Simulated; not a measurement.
Crystal: Te2W.

```xyz
6
Lattice="3.5615 0.0000 0.0000 -1.7808 3.0844 0.0000 0.0000 0.0000 14.8472" Properties=species:S:1:pos:R:3 pbc="T T T"
W     1.7808    1.0281   11.1354
W     0.0000    2.0563    3.7118
Te    0.0000    2.0563    9.3417
Te    1.7808    1.0281    5.5056
Te    1.7808    1.0281    1.9180
Te    0.0000    2.0563   12.9292
```

Measurements of this composition are mostly on another form, of space group No. 31.

Base run:

| Quantity | Value |
| --- | --- |
| Program | unnamed code |
| Functional | PBEsol |
| Potentials or basis | built-in PAW |
| Cutoff | 420 eV (not typed: the program's choice for these potentials) |
| k mesh | 9 × 9 × 2 |
| Occupations | fermi-dirac, width 0.05 eV |
| Spin | no spin polarisation |

Its results: band gap on the k mesh 0.94 eV, direct; pressure -2.5 GPa; largest force 0.060 eV/Å.

Question: The run is repeated on the same cell with these changes: functional from PBEsol to PBE. What comes out?

Answer: Band gap on the k mesh 0.95 eV, direct; pressure 1.2 GPa; largest force 0.272 eV/Å.

PBE binds less tightly than PBEsol, so the same cell stands under more pressure.

Caveats: spin-orbit coupling is left out, which moves the levels of the heavy elements; this functional lacks dispersion, which binds the layers, so the pressure and a relaxed spacing across them are unreliable; the PAW data sets come from PBE, with cores solved anew for the run's functional, which leaves a small shift of forces and pressure (some runs).

Wall-clock times with 6 atoms in the input: PBEsol band structure, 29 s; PBE band structure, 30 s. They ran on one thread of Intel Xeon at 2.3 GHz. Launch command: `dft run input.yaml --threads 1 --pin off --max-ram 3584MiB --backend cpu --events-out ev --progress --plain --runs-dir out`. Each time covers all that its run computed. The hosts were shared with other jobs. The program was a development build.
